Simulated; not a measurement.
NaHg2: one input, then a changed one

The cell is COD entry 2310236, as deposited and not checked against the literature; nothing was relaxed. The listed cell was then made from it by scaling, straining or moving an atom.

First run: DFT, PBE, PAW with the program's default frozen-core files, scalar-relativistic.

Command: `dft run input.yaml --threads 1 --pin off --max-ram 4096MiB --backend cpu --events-out ev --progress --plain --runs-dir out` The run took 14 s on 1 thread of AMD EPYC (Zen 3), on a shared host, peak memory 0.46 GiB.

```yaml
crystal:
  lattice:
    - [5.0705631018, 0.0, 0.0]
    - [-2.5352815509, 4.3912364577, 0.0]
    - [0.0, 0.0, 3.2570987314]
  atoms:
    - { symbol: Na, position: [0.0, 0.0, 0.0] }
    - { symbol: Hg, position: [0.3333333333, 0.6666666667, 0.5] }
    - { symbol: Hg, position: [0.6666666667, 0.3333333333, 0.5] }
kpoints:
  mp_grid: { grid: [8, 8, 10] }
scf:
  occupations: { method: fermi_dirac, width: 0.05 }
hamiltonian:
  xc: pbe
  pseudopotentials: { kind: paw }
output:
  forces: true
  stress: true
  eigenvalues: true
  efg: { contact_densities: true }
```

Result: converged; pressure 2.00 GPa; 6 SCF iterations.

Spin–orbit coupling is left out, though it moves levels of the heavy atoms by tenths of an eV or more.

A second run of a changed input logged this at its end:

```
Error: YAML parse error: `scf.occupations.method` is required: fixed only where the cell keeps a band gap throughout the run, explicit beside scf.occupations.values (under evaluate: without them), else a smearing such as fermi_dirac (scf.occupations.width is optional; its entry in the input reference gives the default)
```

Q: What was wrong with the input?

A: No occupation method, by this change (others could give a like log):
```diff
@@ -11,5 +11,5 @@
   mp_grid: { grid: [8, 8, 10] }
 scf:
-  occupations: { method: fermi_dirac, width: 0.05 }
+  max_iter: 50
 hamiltonian:
   xc: pbe
```
